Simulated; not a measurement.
**SrWO4: the cell at several levels of theory**

One table from this session's results is given with a row withheld; the runs are named, their logs left out.

The runs shown are made with an electronic-structure code. PAW datasets, plane waves, zero pressure. Calculated at 0 K for a non-magnetic cell.

## The system as given

It is tetragonal, I4_1/a (No. 88); a = 5.440 Å, c = 11.940 Å in the conventional setting, 14.72 Å³ an atom. Around Sr lie 8 O at 2.58–2.62 Å; around W lie 4 O at 1.80 Å; around O lie 1 W at 1.80 Å and 2 Sr at 2.58–2.62 Å.

As a file:

```cif
data_structure
_symmetry_space_group_name_H-M 'I4_1/a:1'
_symmetry_Int_Tables_number 88
_cell_length_a 5.4402
_cell_length_b 5.4402
_cell_length_c 11.9399
_cell_angle_alpha 90.000
_cell_angle_beta 90.000
_cell_angle_gamma 90.000
_cell_volume 353.37
loop_
_atom_site_label
_atom_site_type_symbol
_atom_site_symmetry_multiplicity
_atom_site_Wyckoff_symbol
_atom_site_fract_x
_atom_site_fract_y
_atom_site_fract_z
_atom_site_occupancy
Sr1 Sr 4 a 0.00000 0.50000 0.25000 1
W1 W 4 b 0.50000 0.00000 0.25000 1
O1 O 16 f 0.73556 0.35783 0.08301 1
```

The first run:

Input file input.yaml:

```yaml
crystal:
  lattice:
    - [-2.7201121709, 2.7201121709, 5.9699255756]
    - [2.7201121709, -2.7201121709, 5.9699255756]
    - [2.7201121709, 2.7201121709, -5.9699255756]
  atoms:
    - { symbol: Sr, position: [0.75, 0.25, 0.5] }
    - { symbol: Sr, position: [0.0, 0.0, 0.0] }
    - { symbol: W, position: [0.25, 0.75, 0.5] }
    - { symbol: W, position: [0.5, 0.5, 0.0] }
    - { symbol: O, position: [0.44084291, 0.81857378, 0.09339807] }
    - { symbol: O, position: [0.56857378, 0.97517571, 0.87773087] }
    - { symbol: O, position: [0.09744484, 0.69084291, 0.12226913] }
    - { symbol: O, position: [0.72517571, 0.34744484, 0.90660193] }
    - { symbol: O, position: [0.02482429, 0.90255516, 0.59339807] }
    - { symbol: O, position: [0.65255516, 0.55915709, 0.37773087] }
    - { symbol: O, position: [0.18142622, 0.27482429, 0.62226913] }
    - { symbol: O, position: [0.30915709, 0.43142622, 0.40660193] }
kpoints:
  mp_grid: { grid: [6, 6, 6] }
hamiltonian:
  xc: pbe
scf:
  occupations: { method: fermi_dirac, width: 0.02 }
relax:
  f_tol: 0.005
  cell: {}
output:
  write_density: true
  write_potential: true
  elf: true
  volumetric_format: npy
```

On the command line:

```sh
dft run input.yaml --threads 4 --pin off --max-ram 7372MiB --backend cpu --events-out ev --progress --plain --runs-dir out
```

Among the steps run: Relaxing with PBE; Relaxation with r2SCAN; Relaxing with PBEsol; Relaxation with LDA.

One table of the session follows, with a row left open; its other results are not shown here.

It belongs to the step «The cells side by side». 

```
 level  a (Å)   c (Å)  volume (Å³/atom)
   PBE      ?       ?                 ?
r2SCAN  5.431  11.935            14.666
PBEsol  5.405  11.838            14.411
   LDA  5.338  11.580            13.751
```

**Question.** Estimate the row for PBE.

As computed: a (Å): 5.488; c (Å): 12.126; volume (Å³/atom): 15.215. In the column «a (Å)» it is the highest.

The first relaxation changed the volume by +3.3 % from the start. The volume runs from LDA (least) to PBE (most), a spread of 10.6 %, or 3.4 % in length if all axes shared it alike.

Wall times with 12 atoms in the input: LDA relaxation, 1.7 min; PBE relaxation, 2.1 min; PBEsol relaxation, 2.1 min; r2SCAN relaxation, 3.2 min. They ran on 4 threads of Intel Xeon at 2.5 GHz (Skylake/Cascade Lake). This isn't a like-for-like benchmark. The hosts were shared, and the program was a development build.
